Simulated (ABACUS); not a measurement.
Runs of ABACUS 3.10.1 on Zr. Symmetry: Im-3m, No. 229, cubic system. Conventional cell: a = 3.620 Å, b = 3.620 Å, c = 3.620 Å, α = 90.00°, β = 90.00°, γ = 90.00°. Zr (site symmetry m-3m) is surrounded by 8 Zr at 3.14 Å. This isn't the form of Zr at room conditions, which is hcp.

```csv
level,gap on the mesh (eV),pressure (GPa),relaxed volume (Å³/atom)
PBEsol,none,0.0,(a)
LDA,none,0.0,21.16
r2SCAN,none,0.0,(b)
SCAN,none,0.0,23.17
RPBE,none,0.0,23.76
PBE,none,0.0,23.06
WC,none,0.0,21.97
```

Alike in all rows: task relaxation of cell and atoms; potentials or basis SG15 ONCV 1.2 PBE, plane waves; no spin polarisation; cell relaxed; k mesh 7 × 7 × 7; cutoff (eV) 898; smearing fermi-dirac 0.05 eV.

Problem. Fill in the values left out.

Solution. (a) 21.91; (b) 23.53.

Caveats: the potentials were made for another functional, which shifts forces and pressure (some runs); the volume moved by -11 % from the deposited cell, more than functionals usually miss (some runs).

A k mesh can miss the band edges, and the runs leave out spin-orbit coupling on Zr.

A gap of «none» marks a metal or a gap under the smearing width.

Wall time of the runs: WC cell relaxation, 4 s; PBE cell relaxation, 4.2 s; RPBE cell relaxation, 4.5 s; PBEsol cell relaxation, 4.8 s; LDA cell relaxation, 5.9 s; r2SCAN cell relaxation, 13 s; SCAN cell relaxation, 14 s. They ran on 4 MPI ranks of Intel Xeon Platinum 8375C (Ice Lake). This isn't a like-for-like benchmark. The hosts were shared, so the times are rough.
